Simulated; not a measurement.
**Levels of theory for LuCuTe₂ (P-3m1)**

All numbers come from an electronic-structure code. (Simulation; no magnetic order is allowed.)

Structure: LuCuTe₂ (P-3m1) from a database structure, at its r2SCAN minimum. It is trigonal, P-3m1 (No. 164); a = 4.193 Å, c = 6.633 Å in the conventional setting, 25.25 Å³ an atom. Lu is surrounded by 6 Te at 3.01 Å; Cu is surrounded by 6 Te at 2.86 Å; Te is surrounded by 3 Cu at 2.86 Å and 3 Lu at 3.01 Å.

```cif
data_structure
_symmetry_space_group_name_H-M 'P 1'
_symmetry_Int_Tables_number 1
_cell_length_a 4.1933
_cell_length_b 4.1933
_cell_length_c 6.6331
_cell_angle_alpha 90.000
_cell_angle_beta 90.000
_cell_angle_gamma 120.000
_cell_volume 101.01
loop_
_atom_site_label
_atom_site_type_symbol
_atom_site_fract_x
_atom_site_fract_y
_atom_site_fract_z
_atom_site_occupancy
Lu1 Lu 0.00000 0.00000 0.00000 1
Cu1 Cu 0.00000 0.00000 0.50000 1
Te1 Te 0.33333 0.66667 0.27078 1
Te2 Te 0.66667 0.33333 0.72922 1
```

Relaxed lattice by functional, symmetry kept:
```
functional  k mesh  a (Å)  c (Å)  volume (Å³/atom)
       PBE   6×6×4  4.213  6.633             25.49
    r2SCAN   6×6×4  4.193  6.633             25.25
    PBEsol   6×6×4  4.120  6.529             23.99
       LDA   6×6×4  4.066  6.471             23.16
```

Gaps on the r2SCAN cell, each the least over its mesh and the special points:
```csv
level,k mesh,gap (eV),kind,edges,least direct gap (eV),rough cost
LDA,12×12×4,0.23,indirect,"A → (0, -0.495, 0.393)",0.81,27 core-seconds
PBE,12×12×4,0.27,indirect,A → L–M (0.20),0.84,30 core-seconds
PBE+SOC,12×12×4,0.05,indirect,"A → (0, -0.495, 0.393)",0.67,4 core-minutes
r2SCAN,12×12×4,0.53,indirect,"A → (0, -0.495, 0.393)",1.07,60 core-seconds
HSE06,6×6×4,1.01,indirect,"A → (0, -0.495, 0.393)",1.70,9 core-minutes
PBE0,6×6×4,1.61,indirect,"A → (0, -0.495, 0.393)",2.31,9 core-minutes
```
PBE, PBE+SOC: smearing of 0.02 eV; the others have fixed occupations.
Wave cutoffs: 420 eV, 500 eV (r2SCAN).
Points off the special ones are mesh points or PBE's searched band edges, reused at the other levels.
Costs come from shared machines and give only the order; PBE's includes the band path. The runs had 2 threads of Arm Neoverse V2, on a shared host.

HSE06 gives an indirect gap of 1.01 eV, from A to k = (0, -0.495, 0.393); the least direct gap is 1.70 eV at L. Spin-orbit coupling changes the PBE gap by -0.23 eV, to 0.05 eV.

r2SCAN covers 35 % of the step from PBE to HSE06, while HSE06 needs about 9 times r2SCAN's cost (on a coarser mesh). Spin-orbit coupling moves the least or the direct gap by up to 0.23 eV, so it has to be included where a tenth of an eV counts. Among these functionals the gap stays indirect.

Only the levels marked +SOC include spin-orbit coupling.

Coordinates of k points refer to the reciprocal vectors of the primitive cell of the runs.

The meshes of the hybrids are coarse, so their gaps aren't converged to the digits shown.
